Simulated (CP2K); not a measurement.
The system is HfTc.

```
CELL_PARAMETERS angstrom
3.27000 0.00000 0.00000
0.00000 3.27000 0.00000
0.00000 0.00000 3.27000
ATOMIC_POSITIONS crystal
Hf 0.00000 0.00000 0.00000
Tc 0.50000 0.50000 0.50000
```

Base run:

* Program: CP2K 2026.2
* Functional: BLYP
* Dispersion: D3
* Potentials or basis: GTH_POTENTIALS Hf GTH-PBE-q12, Tc GTH-PBE-q15; TZVP-MOLOPT-PBE-GTH basis
* Density cutoff: 6123 eV
* k mesh: 8 × 8 × 8
* Occupations: fermi-dirac, width 0.05 eV
* Spin: no spin polarisation

Its results: band gap on the k mesh none (metal or under the smearing width); pressure -6.4 GPa.

Q: After a change of settings the same cell gave: band gap on the k mesh none (metal or under the smearing width); pressure 5.2 GPa. Which change was it?
A. dispersion from D3 to D4
B. dispersion from D3 to D3(BJ)+ATM
C. dispersion from D3 to D3(BJ)
D. dispersion from D3 to none

A: D.

Dispersion adds attraction, which lowers the pressure at fixed volume and, as a term added to the energy, leaves the levels alone.

Caveats: the potentials were made for another functional, which shifts forces and pressure; the basis of atomic orbitals isn't converged, which shifts pressures, moduli and gaps; pairwise dispersion overbinds metals, which lowers pressure and volume (some runs).

Timing: 5 timed runs behind this (inputs of 2 atoms) took 60 to 71 s of wall time each (median 61 s), on one thread of Arm Neoverse V2. Of these: BLYP single point, 60 s; BLYP+D4 single point, 61 s; BLYP+D3 single point, 61 s; BLYP+D3(BJ) single point, 63 s. Launch command: `OMP_NUM_THREADS=1 cp2k.psmp -i hftc_scf.inp -o hftc_scf.out`. Each time covers all that its run computed. The hosts were shared with other jobs.
